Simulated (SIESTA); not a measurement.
# PbO (Litharge) under changes of volume

One of the cells (19.940 Å³/atom); the others are scaled copies at fixed shape and fractional positions:

```
Pb O
1.0
     3.99000    0.00000    0.00000
     0.00000    3.99000    0.00000
     0.00000    0.00000    5.01000
Pb O
2 2
Direct
  0.50000 0.00000 0.76000
  0.00000 0.50000 0.24000
  0.50000 0.50000 0.00000
  0.00000 0.00000 0.00000
```

```yaml
Program: SIESTA 5.4.2
Functional: LDA
Potentials_or_basis: PseudoDojo 0.4 standard (LDA files)
Basis: DZP (energy shift 0.003 Ry; two zetas on semicore shells)
Grid_cutoff: 800 Ry
Energy_shift: 0.003 Ry
k_mesh: 7 × 7 × 6
Occupations: fermi-dirac, width 0.05 eV
Spin: no spin polarisation
```

| volume (Å³/atom) | energy over the lowest point (meV/atom) | pressure (GPa) | gap on the mesh (eV) | largest force (eV/Å) |
| --- | --- | --- | --- | --- |
| 18.744 | 14.65 | 5.2 | 1.25 | 0.781 |
| 19.142 | 4.60 | 2.9 | 1.28 | 0.438 |
| 19.541 | 0.00 | 0.8 | 1.32 | 0.122 |
| 19.940 | ? | ? | ? | ? |
| 20.339 | 4.95 | -2.7 | 1.37 | 0.438 |
| 20.738 | 13.49 | -4.1 | 1.40 | 0.685 |
| 21.136 | 25.45 | -5.4 | 1.42 | 0.914 |

Task: What does the run at 19.940 Å³/atom give?

Result: Energy over the lowest point 0.32 meV/atom; pressure -1.0 GPa; gap on the mesh 1.35 eV; largest force 0.169 eV/Å.

Worked out: A Birch-Murnaghan fit of order 3 (a polynomial in V^(-2/3)) to the other rows has its minimum at 19.71 Å³/atom with B0 = V·E''(V) = 92 GPa and B' = 4.7 at fixed shape and positions, which overstates the stiffness. It gives 0.30 meV/atom at 19.940 Å³/atom, against the run's 0.32, and -dE/dV = -1.0 GPa, against -1.0. A straight line through the other rows of the gap, of slope 1.43 eV per unit of ln V, gives 1.34 eV, against the run's 1.35.

Energies are extrapolated to zero smearing.

Caveats: spin-orbit coupling is left out, which as a rule narrows the gap of such compounds by several tenths of an eV; an odd mesh through Γ misses points on the zone boundary, where band edges often lie; the basis of atomic orbitals isn't converged, which shifts pressures, moduli and gaps.

Cost: 7 timed runs behind this (LDA single point; inputs of 4 atoms) took 92 s to 1.8 min of wall time each (median 1.7 min), on one thread of Arm Neoverse V1. Launch command of the longest: `siesta PbO.fdf > PbO.out 2>&1`. The hosts were shared with other jobs, which can slow a run.
